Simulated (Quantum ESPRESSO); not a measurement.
An input for Quantum ESPRESSO 7.5 (AgAu):

run.py

```python
import numpy as np
from ase.calculators.espresso import Espresso, EspressoProfile
from ase.io import read

atoms = read('POSCAR')

input_data = {
    'control': {'calculation': 'scf', 'prefix': 'pwscf', 'outdir': './tmp', 'tprnfor': True, 'tstress': True, 'disk_io': 'nowf'},
    'system': {'ecutwfc': 56.0, 'ecutrho': 448.0, 'nbnd': 22, 'occupations': 'smearing', 'smearing': 'fd', 'degauss': 0.00367493, 'lspinorb': True},
    'electrons': {'conv_thr': 4e-10, 'electron_maxstep': 80, 'mixing_beta': 0.5},
}
pseudopotentials = {'Ag': 'ag_pbesol_v1.4.uspp.F.UPF', 'Au': 'au_pbesol_v1.uspp.F.UPF'}
profile = EspressoProfile(command='mpirun -n 2 pw.x -nk 2', pseudo_dir='pseudo')
dft = Espresso(profile=profile, input_data=input_data, pseudopotentials=pseudopotentials, kpts=(10, 10, 6), koffset=(0, 0, 0))
atoms.calc = dft

print(f'energy {atoms.get_potential_energy():.8f} eV')
print('forces (eV/A)')
print(np.round(atoms.get_forces(), 6))
print('stress (eV/A^3, Voigt)')
print(np.round(atoms.get_stress(), 8))
print(f'Fermi level {dft.get_fermi_level():.4f} eV')
```

File POSCAR:

```
AgAu
1.0
    2.9351665953      0.0000000000      0.0000000000
   -1.4675832977      2.5419288359      0.0000000000
    0.0000000000      0.0000000000      4.6969050500
Au Ag
1 1
Direct
    0.6666666667      0.3333333333      0.0000000000
    0.0000000000      0.0000000000      0.5000000000
```

Potentials or basis: GBRV 1.5 PBEsol.

Launch:

```console
$ OMP_NUM_THREADS=1 python run.py
```

Q: Does this run start?

A: The run stopped without a result. It printed:

Output:

```text
subprocess.CalledProcessError: Command '['mpirun', '-n', '2', 'pw.x', '-nk', '2', '-in', 'espresso.pwi']' returned non-zero exit status 1.
```

espresso.pwo:

```text
This program is part of the open-source Quantum ESPRESSO suite
     for quantum simulation of materials; please cite
         "P. Giannozzi et al., J. Phys.:Condens. Matter 21 395502 (2009);
         "P. Giannozzi et al., J. Phys.:Condens. Matter 29 465901 (2017);
         "P. Giannozzi et al., J. Chem. Phys. 152 154105 (2020);
     in publications or presentations arising from this work. More details at

Warning: card &CELL ignored
Warning: card &FCP ignored
Warning: card &RISM ignored

 %%%%%%%%%%%%%%%%%%%%%%%%%%%%%%%%%%%%%%%%%%%%%%%%%%%%%%%%%%%%%%%%%%%%%%%%%%%%%%
     Error in routine setup (1):
     spin orbit requires a non collinear calculation
 %%%%%%%%%%%%%%%%%%%%%%%%%%%%%%%%%%%%%%%%%%%%%%%%%%%%%%%%%%%%%%%%%%%%%%%%%%%%%%

     stopping ...
```

Time and hardware: the PBEsol single point behind this (2 atoms in its input) lasted 1.2 s of wall time on 2 MPI ranks of Arm Neoverse V2. The host was shared, so the time is rough.
